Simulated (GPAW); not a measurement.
MnPd:

```
Pd Mn
1.0
     3.11013    0.00000    0.00000
     0.00000    3.11013    0.00000
     0.00000    0.00000    3.11013
Pd Mn
1 1
Direct
  0.50000 0.50000 0.50000
  0.00000 0.00000 0.00000
```

The cell comes from a database or a generator and needn't be the stable form of this composition.

Base run:

| Property | Result |
| --- | --- |
| Program | GPAW 26.7.0 |
| Functional | LDA |
| Potentials or basis | the program's PAW data sets (release 1.2.1) made for this functional |
| Cutoff | 600 eV |
| Basis | pw |
| k mesh | 9 × 9 × 9 |
| Occupations | fermi-dirac, width 0.05 eV |
| Spin | collinear spin, ferromagnetic start |
| Starting moments | [0.0, 4.0] μB |
| Hubbard terms | Pd d U = 1 eV |

Its results: band gap on the k mesh none (metal or under the smearing width); pressure -11.6 GPa; net moment 4.31 μB per cell; site moments Pd +0.35; Mn +3.72 μB.

Q: The run is repeated on the same cell with these changes: hubbard terms from Pd d U = 1 eV to Pd d U = 8 eV. What comes out?

A: Band gap on the k mesh none (metal or under the smearing width); pressure -11.1 GPa; net moment 4.33 μB per cell; site moments Pd +0.25; Mn +3.83 μB.

Caveats: the U is typed as a test and isn't derived for this compound.

Run times: of two timed runs behind this (LDA+U single point; inputs of 2 atoms), the shorter needed 40 s of wall time and the longer 45 s, on one thread of Arm Neoverse V2. The hosts were shared with other jobs, which can slow a run.
